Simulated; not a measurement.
Two runs on ThSb

The cell is COD entry 9008745, as deposited and not checked against the literature; nothing was relaxed. The listed cell was then made from it by scaling, straining or moving an atom.

First run: DFT, PBE, PAW with the program's default frozen-core files, scalar-relativistic.

```yaml
crystal:
  lattice:
    - [0.0, 3.159, 3.159]
    - [3.159, 0.0, 3.159]
    - [3.159, 3.159, 0.0]
  atoms:
    - { symbol: Th, position: [0.0, 0.0, 0.0] }
    - { symbol: Sb, position: [0.5, 0.5, 0.5067150997] }
kpoints:
  mp_grid: { grid: [10, 10, 10] }
scf:
  occupations: { method: fermi_dirac, width: 0.05 }
hamiltonian:
  xc: pbe
  pseudopotentials: { kind: paw }
output:
  forces: true
  stress: true
  eigenvalues: true
  efg: { contact_densities: true }
```

Result: converged; pressure 2.10 GPa; largest force 0.228 eV/Å; 6 SCF iterations.

Spin–orbit coupling is left out, though it moves levels of the heavy atoms by tenths of an eV or more.

The input is then changed:

```diff
@@ -14,4 +14,5 @@
   xc: pbe
   pseudopotentials: { kind: paw }
+  hubbard: { sites: [{ species: Th, l: f, u_eff: 5.0 }], double_counting: amf }
 output:
   forces: true
```

(1) What does the second run give?

Results:

(1) It converged; pressure 2.09 GPa; largest force 0.229 eV/Å; 8 SCF iterations.

Of two timed runs behind this (inputs of 2 atoms), the shorter needed 16 s of wall time and the longer 19 s, on one thread of Intel Xeon 6975P-C (Granite Rapids). Launch command: `dft run input.yaml --threads 1 --pin off --max-ram 2048MiB --backend cpu --events-out ev --progress --plain --runs-dir out`. The hosts were shared, and the program was a development build.
